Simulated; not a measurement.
## ZrO2: stiffness from a series of strains

```xyz
6
Lattice="3.5961 0.0000 0.0000 0.0000 3.5961 0.0000 0.0000 0.0000 5.1770" Properties=species:S:1:pos:R:3 pbc="T T T"
Zr    0.0000    0.0000    0.0000
Zr    1.7980    1.7980    2.5885
O     0.0000    1.7980    1.0509
O     0.0000    1.7980    3.6394
O     1.7980    0.0000    1.5376
O     1.7980    0.0000    4.1261
```

Atoms are numbered in the order listed.

The geometry is COD entry 2300612, unchecked; take it as a test cell.

Level of theory: DFT, PBE, all-electron LAPW, scalar-relativistic.

Numerical set-up: a Γ-centred 6×6×4 k mesh, Fermi–Dirac smearing of 0.01 eV, basis error target 0.5 meV/atom, no spin polarisation.

The strain is applied along the Cartesian axes of the cell as listed (the other components stay zero). Fractional coordinates are held (clamped ions).

σ is the change of stress from the unstrained cell, whose pressure is 5.24 GPa (positive in compression); in σ tension is positive, so slopes are stress–strain coefficients at that pressure.

Only quantities that a quadratic follows smoothly over the whole series are listed; rougher ones are left out.

```csv
εxx = εyy,σzz (GPa),σxx (GPa)
-0.0300,-9.36,-22.27
-0.0100,-2.73,-6.80
0.0000,0.00,0.00
0.0100,2.39,6.24
0.0200,4.48,11.95
0.0300,6.29,17.18
```

Question: Fit the series and read off the stiffness at zero strain.

Answer: Least-squares fits y = p0 + p1 x + p2 x² to the rows give σzz (GPa): p1 = 260, p2 = -1700; σxx (GPa): p1 = 657, p2 = -2800. So C13 + C23 = 260 GPa and C11 + C12 = 657 GPa, for these axes.

Question: One run, at εxx = εyy = -0.0200, is withheld. Predict its row.

Answer: The fits give -5.89, -14.27; the run gave -5.84, -14.21.

Timing: 7 timed runs behind this (inputs of 6 atoms) took 33 to 44 s of wall time each (median 40 s), on 2 threads of Arm Neoverse V1 or Intel Xeon 6975P-C (Granite Rapids). Launch command: `dft run input.yaml --threads 2 --pin off --max-ram 6144MiB --backend cpu --events-out ev --progress --plain --runs-dir out`. The hosts were shared, and the program was a development build.
